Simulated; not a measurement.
Runs of the program on MnAu4. Symmetry: I4/m, No. 87, tetragonal system. Conventional cell: a = 6.531 Å, b = 6.531 Å, c = 4.002 Å, α = 90.00°, β = 90.00°, γ = 90.00°. Au (site symmetry m) has 9 Au at 2.85 to 2.98 Å and 3 Mn at 2.86 to 2.93 Å as nearest neighbours. Mn (site symmetry 4/m) has 12 Au at 2.86 to 2.93 Å as nearest neighbours. The cell is a database's computed one.

```tsv
task	level	spin	cell	k mesh	points for each segment of the path	gap on the mesh (eV)	pressure (GPa)	moment (μB)	relaxed volume (Å³/atom)	largest force (eV/Å)
relaxation of cell and atoms	RPBE+D4	collinear, ferromagnetic start	relaxed	8 × 8 × 8	-	-	0.0	(b)	16.65	-
band structure	RPBE	collinear, ferromagnetic start	as given	8 × 8 × 8	14	none	6.0	4.18	-	0.02
relaxation of cell and atoms	RPBE+D3(BJ)	collinear, ferromagnetic start	relaxed	8 × 8 × 8	-	-	0.0	(a)	14.54	-
relaxation of cell and atoms	PBEsol+D4	collinear, ferromagnetic start	relaxed	8 × 8 × 8	-	-	0.0	4.02	(d)	-
relaxation of cell and atoms	PBEsol	collinear, ferromagnetic start	relaxed	8 × 8 × 8	-	-	0.0	4.06	16.38	-
band structure	PBEsol	non-collinear, ferromagnetic start, SOC	as given	6 × 6 × 6	14	none	-7.3	4.10	-	(c)
```

Alike in all rows: potentials or basis built-in PAW; cutoff (eV) 420; smearing fermi-dirac 0.05 eV.

Problem. Fill in the values left out.

Solution. (a) 3.88; (b) 4.14; (c) 0.03; (d) 16.08.

Caveats: the PAW data sets come from PBE, with cores solved anew for the run's functional, which leaves a small shift of forces and pressure; the plane-wave basis is chosen anew once the cell has moved, so the energies of steps on either side of that aren't comparable (some runs); spin-orbit coupling is left out, which moves the levels of the heavy elements (some runs); the thresholds are loose for stress (some runs).

A k mesh can miss the band edges, and rows without SOC leave out spin-orbit coupling on Au.

A gap of «none» marks a metal or a gap under the smearing width.

Runs at the PBE level aren't shown here.

Wall times with 5 atoms in the input: RPBE band structure, 30 s; PBEsol cell relaxation, 71 s; RPBE+D3(BJ) cell relaxation, 75 s; PBEsol+D4 cell relaxation, 81 s; RPBE+D4 cell relaxation, 89 s; PBEsol band structure with spin-orbit coupling, 3.5 min. They ran on 2 threads of Intel Xeon 6975P-C (Granite Rapids) or Intel Xeon Platinum 8488C (Sapphire Rapids). Launch command: `dft run input.yaml --threads 2 --pin off --max-ram 5632MiB --backend cpu --events-out ev --progress --plain --runs-dir out`. The times give a sense of scale, and aren't a controlled comparison. The hosts were shared, and the program was a development build.
